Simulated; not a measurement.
Method: DFT PBE, scalar-relativistic, plane waves, PAW, and for the lanthanide a 4f-in-core norm-conserving potential. All cells share a 770 eV cutoff and Γ-centred k meshes spaced about 0.3 Å⁻¹ or finer (0.25 for metals, 2π included). No spin polarisation.

All energies are static (0 K, no zero-point motion).

Two relaxed structures of ErB2C2:

1.

```
Er B C
1.0
     6.07937    0.00000    0.00000
     0.00000    3.35429    0.00000
     0.00000    0.00000    5.78559
Er B C
2 4 4
Direct
  0.25000 0.00000 0.91484
  0.75000 0.00000 0.08516
  0.25000 0.50000 0.29253
  0.75000 0.50000 0.70747
  0.00000 0.50000 0.50000
  0.50000 0.50000 0.50000
  0.48871 0.50000 0.24220
  0.98871 0.50000 0.75780
  0.01129 0.50000 0.24220
  0.51129 0.50000 0.75780
```

2.

```
Er B C
1.0
     0.00000    3.77897    3.85381
     2.97963    0.00000    3.85381
     2.97963    3.77897    0.00000
Er B C
2 4 4
Direct
  0.00000 0.00000 0.00000
  0.25000 0.25000 0.25000
  0.64141 0.35858 0.64141
  0.35858 0.64141 0.35858
  0.89141 0.60859 0.89141
  0.60859 0.89141 0.60859
  0.57271 0.57271 0.92729
  0.67729 0.67729 0.32271
  0.32271 0.32271 0.67729
  0.92729 0.92729 0.57271
```

Question: Which form is favoured at zero pressure, and by what margin per atom?

Answer: Cell 2 is lower, by 17 meV/atom. Cell 1 has space group Pmma (No. 51), 11.8 Å³/atom and no gap on its mesh; cell 2 has space group Fddd (No. 70), 8.7 Å³/atom and no gap. Counting C atoms around B and Er (those within 1.25 times the shortest such distance or 1.15 times the sum of covalent radii, 1.27 where that leaves under three; a plus sign parts nearer from farther groups), cell 1 has Er 4+4, B 2 and cell 2 has Er 6, B 4. Cell 1 holds B–B chains (shortest 1.94 Å); in cell 2 the shortest B–B distance is 2.14 Å, near bonding range too. The denser one is the lower, and pressure would at first widen the difference. Even the lower one lies +0.13 eV/atom against the reference forms of the elements (uncorrected), so neither is stable at this level. In cell 1, around Er lie 4 C at 2.48 Å, 2 B at 2.75 Å and 4 C at 2.92 Å; B on a site of symmetry mm2 is surrounded by 2 C at 1.48 Å, 2 B at 1.94 Å and 2 Er at 2.75 Å; around C lie 2 B at 1.48–1.49 Å and 2 Er at 2.48 Å; 1 more site not described. In cell 2, around Er lie 6 C at 2.47–2.49 Å and 6 B at 2.57–2.71 Å; B is surrounded by 4 C at 1.73–1.79 Å, 1 B at 2.14 Å, 2 B at 2.45 Å and 3 Er at 2.57–2.71 Å; C has 4 B at 1.73–1.79 Å and 3 Er at 2.47–2.49 Å. Both come from trial cells of a structure search. A cell as deposited in COD, relaxed alike to P4/mbm, lies 0.56 eV/atom below the lower of the two.

The k mesh leaves some 4 meV/atom of noise in the energy of each metallic cell. Cells relaxed within their symmetry can be saddle points.

The lanthanide is trivalent by construction, without f bands, f moments or other valences.

Run times: 3 of the runs behind this (PBE cell relaxation; inputs of 10 atoms) needed 2.1 to 4.3 min of wall time each, on one thread of Intel Xeon 6975P-C (Granite Rapids). Launch command: `dft run input.yaml --threads 1 --pin off --max-ram 2816MiB --backend cpu --events-out ev --progress --plain --runs-dir out`. The hosts were shared, and the program was a development build.
